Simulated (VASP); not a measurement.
# MoSe2 (P6_3/mmc) in VASP: further runs, part 2 of 2

VASP 6.6.1.

### 4 Single point, PBE

INCAR

```
SYSTEM = MoSe2
PREC     = Accurate       ! precision mode
ENCUT    = 520            ! plane-wave cutoff, eV
EDIFF    = 1E-6           ! SCF threshold, eV
ISMEAR   = 0              ! smearing method
SIGMA    = 0.012          ! smearing width, eV
LREAL    = .False.        ! projectors in reciprocal space
LASPH    = .True.         ! aspherical terms in the spheres
NELM     = 80             ! most SCF steps
ALGO     = Normal         ! electronic algorithm
ISIF     = 2              ! what is computed and relaxed
LWAVE    = .False.        ! write WAVECAR
LCHARG   = .True.         ! write CHGCAR
GGA      = PE             ! functional
LELF     = .True.         ! ELF
LVHAR    = .True.       
NBANDS   = 35             ! bands
```

KPOINTS

```
Automatic mesh
0
Gamma
  9 9 2
  0 0 0
```

POSCAR

```
MoSe2
1.0
    3.2880000000      0.0000000000      0.0000000000
   -1.6440000000      2.8474915276      0.0000000000
    0.0000000000      0.0000000000     12.9000000000
Mo Se
2 4
Direct
    0.6666666667      0.3333333333      0.7500000000
    0.3333333333      0.6666666667      0.2500000000
    0.6666666667      0.3333333333      0.3750000000
    0.3333333333      0.6666666667      0.8750000000
    0.6666666667      0.3333333333      0.1250000000
    0.3333333333      0.6666666667      0.6250000000
```

Potentials or basis: VASP PAW PBE potentials, release 64 (Mo_sv, Se).

Run with:

```
cat potpaw_PBE.64/Mo_sv/POTCAR potpaw_PBE.64/Se/POTCAR > POTCAR
mpirun -np 1 vasp_std > vasp.out
```

OUTCAR:

```text
SYSTEM = MoSe2
   PREC = Accurate
   ENCUT = 520
   EDIFF = 1E-6
   ISMEAR = 0
   LREAL = .False.
   LASPH = .True.
   NELM = 80
   ISIF = 2
   GGA = PE

 ion  position               nearest neighbor table
   1  0.667  0.333  0.750-   4 2.49   6 2.49   4 2.49   6 2.49   4 2.49   6 2.49
   2  0.333  0.667  0.250-   3 2.49   5 2.49   3 2.49   5 2.49   3 2.49   5 2.49
   3  0.667  0.333  0.375-   2 2.49   2 2.49   2 2.49
   4  0.333  0.667  0.875-   1 2.49   1 2.49   1 2.49
   5  0.667  0.333  0.125-   2 2.49   2 2.49   2 2.49
   6  0.333  0.667  0.625-   1 2.49   1 2.49   1 2.49

  LATTYP: Found a hexagonal cell.
 ALAT       =     3.2880000000
 C/A-ratio  =     3.9233576642

  Lattice vectors:

 A1 = (   3.2880000000,   0.0000000000,   0.0000000000)
 A2 = (  -1.6440000000,   2.8474915276,   0.0000000000)
 A3 = (   0.0000000000,   0.0000000000,  12.9000000000)

Analysis of symmetry for initial positions (statically):
=====================================================================
 Subroutine PRICEL returns:
[... 184 lines left out ...]
 cond. band min:       7.4694798374   @ k =   0.3333   0.3333   0.0000
 fundamental gap:      0.8806264526
 Fermi energy:         6.6866403752

 k-point     1 :       0.0000    0.0000    0.0000
  band No.  band energies     occupation
      1     -54.7045      2.00000
      2     -54.7045      2.00000
      3     -28.8843      2.00000
      4     -28.8842      2.00000
      5     -28.7109      2.00000
      6     -28.7109      2.00000
[... 901 lines left out ...]
     34      10.5686      0.00000
     35      12.7631      0.00000

------------------------ aborting loop because EDIFF is reached ----------------------------------------

  FORCE on cell =-STRESS in cart. coord.  units (eV):
  Direction    XX          YY          ZZ          XY          YZ          ZX
  --------------------------------------------------------------------------------------
  -------------------------------------------------------------------------------------
  Total        4.8900469      4.8900469      9.0541334     -0.0000000      0.0000000     -0.0000000
  in kB       64.8693646     64.8693646    120.1084355     -0.0000000      0.0000000     -0.0000000
  external PRESSURE =      83.2823882 kB  Pullay stress =       0.0000000 kB

 VOLUME and BASIS-vectors are now :
 -----------------------------------------------------------------------------
  energy-cutoff  :      520.00
  volume of cell :      120.78
      direct lattice vectors                 reciprocal lattice vectors
     3.288000000  0.000000000  0.000000000     0.304136253  0.175593148  0.000000000
    -1.644000000  2.847491528  0.000000000     0.000000000  0.351186295  0.000000000
     0.000000000  0.000000000 12.900000000     0.000000000  0.000000000  0.077519380

 POSITION                                       TOTAL-FORCE (eV/Angst)
 -----------------------------------------------------------------------------------
      1.64400      0.94916      9.67500        -0.000000      0.000000      0.000000
     -0.00000      1.89833      3.22500         0.000000     -0.000000      0.000000
      1.64400      0.94916      4.83750        -0.000000      0.000000      1.145291
     -0.00000      1.89833     11.28750         0.000000     -0.000000      1.145291
      1.64400      0.94916      1.61250        -0.000000     -0.000000     -1.145291
     -0.00000      1.89833      8.06250        -0.000000     -0.000000     -1.145291
 -----------------------------------------------------------------------------------
    total drift:                               -0.000000      0.000000     -0.000000

  FREE ENERGIE OF THE ION-ELECTRON SYSTEM (eV)
  ---------------------------------------------------
  free  energy   TOTEN  =       -39.7222415858 eV

  energy  without entropy=      -39.7222415858  energy(sigma->0) =      -39.72224159
```

stdout:

```text
POSCAR found type information on POSCAR MoSe
 POSCAR found :  2 types and       6 ions
 scaLAPACK will be used
 LDA part: xc-table for (Slater+PW92), standard interpolation
 POSCAR, INCAR and KPOINTS ok, starting setup
 FFT: planning ... GRIDC
 FFT: planning ... GRID_SOFT
 FFT: planning ... GRID
 WAVECAR not read
 entering main loop
```

It took 39 s on 1 thread of Intel Xeon 6975P-C (Granite Rapids), shared host; peak memory 0.26 GiB.

Results:

- Free energy: -39.7222 eV
- Pressure: 8.3 GPa
- Largest force: 1.145 eV/Å
- Band gap on the k mesh: 0.88 eV, indirect (least direct gap 1.38 eV)

Forces on the atoms (eV/Å):
```
Mo   0.000  0.000  0.000
Mo   0.000  0.000  0.000
Se   0.000  0.000  1.145
Se   0.000  0.000  1.145
Se   0.000  0.000 -1.145
Se   0.000  0.000 -1.145
```

Levels at points of the mesh, in eV from the valence-band top:
| k point | band 24 | band 25 | band 26 | band 27 | band 28 | band 29 |
| --- | --- | --- | --- | --- | --- | --- |
| (0.00, 0.00, 0.00) | -1.09 | -0.88 | 0.00 | 2.41 | 2.41 | 2.46 |
| (0.00, 0.00, 0.50) | -1.86 | -0.20 | -0.20 | 2.42 | 2.42 | 2.42 |

Caveat: an odd mesh through Γ misses points on the zone boundary, where band edges often lie; the cell's inner coordinates are idealised or old, which leaves forces on the atoms; this functional lacks dispersion, which binds the layers, so the pressure and a relaxed spacing across them are unreliable.

### 5 The runs side by side

| task | level | cell | cutoff (eV) | smearing | gap on the mesh (eV) | pressure (GPa) | largest force (eV/Å) |
| --- | --- | --- | --- | --- | --- | --- | --- |
| single point | PBE | as given | 520 | gaussian 0.011 eV | 0.88 | 8.3 | 1.15 |
| relaxation of cell and atoms | PW91 | relaxed | 600 | fermi-dirac 0.05 eV | 1.32 | 0.0 | 0.01 |
| single point | PBE | as given | 520 | gaussian 0.012 eV | 0.88 | 8.3 | 1.15 |

Alike in all rows: potentials or basis VASP PAW PBE potentials, release 64 (Mo_sv, Se); no spin polarisation; k mesh 9 × 9 × 2.

Caveats: an odd mesh through Γ misses points on the zone boundary, where band edges often lie; this functional lacks dispersion, which binds the layers, so the pressure and a relaxed spacing across them are unreliable; the cell's inner coordinates are idealised or old, which leaves forces on the atoms (some runs); the PAW data sets were made with another functional, which shifts forces and pressure a little (some runs).

Total energies depend on the potentials used, so only differences within one code and one set of settings carry meaning.
